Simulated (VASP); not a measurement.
# BeF2: single point with PBE

The system is BeF2.

```xyz
9
Lattice="4.9000 0.0000 0.0000 -2.4500 4.2435 0.0000 0.0000 0.0000 5.3800" Properties=species:S:1:pos:R:3 pbc="T T T"
Be    2.4500    0.0000    0.0000
Be    1.2250    2.1218    1.7933
Be   -1.2250    2.1218    3.5867
F     0.0000    1.7908    2.6900
F     3.3491    0.8954    4.4833
F     0.8991    3.3481    0.8967
F     2.4500    2.4528    2.6900
F    -0.8991    3.3481    4.4833
F     1.5508    0.8954    0.8967
```

```
Program             : VASP 6.6.1
Task                : single point
Functional          : PBE
Potentials or basis : VASP PAW PBE potentials, release 64 (Be, F)
Cutoff              : 520 eV
k mesh              : 6 × 6 × 4
Occupations         : gaussian, width 0.1 eV
Spin                : no spin polarisation
```

```
Pressure               : 1.4 GPa
Largest force          : 0.108 eV/Å
Band gap on the k mesh : 8.11 eV, indirect (least direct gap 8.19 eV)
```

Forces on the atoms (eV/Å):
```
Be   0.000  0.000  0.000
Be   0.000  0.000  0.000
Be   0.000  0.000  0.000
F    0.000 -0.108  0.000
F    0.094 -0.054  0.000
F    0.094  0.054  0.000
F    0.000  0.108  0.000
F   -0.094  0.054  0.000
F   -0.094 -0.054  0.000
```

Stress tensor (GPa, compression positive):
```
1.43 0.00 0.00
0.00 1.43 0.00
0.00 0.00 1.28
```

Levels at points of the mesh, in eV from the valence-band top:
```tsv
k point	band 20	band 21	band 22	band 23	band 24	band 25	band 26	band 27	band 28	band 29
(0.00, 0.00, 0.00)	-0.59	-0.59	-0.22	-0.22	-0.08	8.11	12.36	12.36	13.14	13.14
(0.50, 0.00, 0.00)	-0.61	-0.59	-0.53	-0.20	0.00	10.41	10.64	13.02	13.43	13.79
(0.00, 0.00, 0.50)	-0.99	-0.51	-0.23	-0.02	-0.02	9.76	9.76	13.26	14.22	14.26
(0.50, 0.00, 0.50)	-0.72	-0.47	-0.35	-0.34	-0.16	11.57	11.68	11.89	11.89	14.08
```

Run time: 55 s on 1 thread of Intel(R) Xeon(R) Platinum 8488C (Sapphire Rapids), with other jobs on the host, peak memory 0.23 GiB.

A k mesh can miss the band edges. PBE gaps usually lie below the measured ones, often by a third to a half.
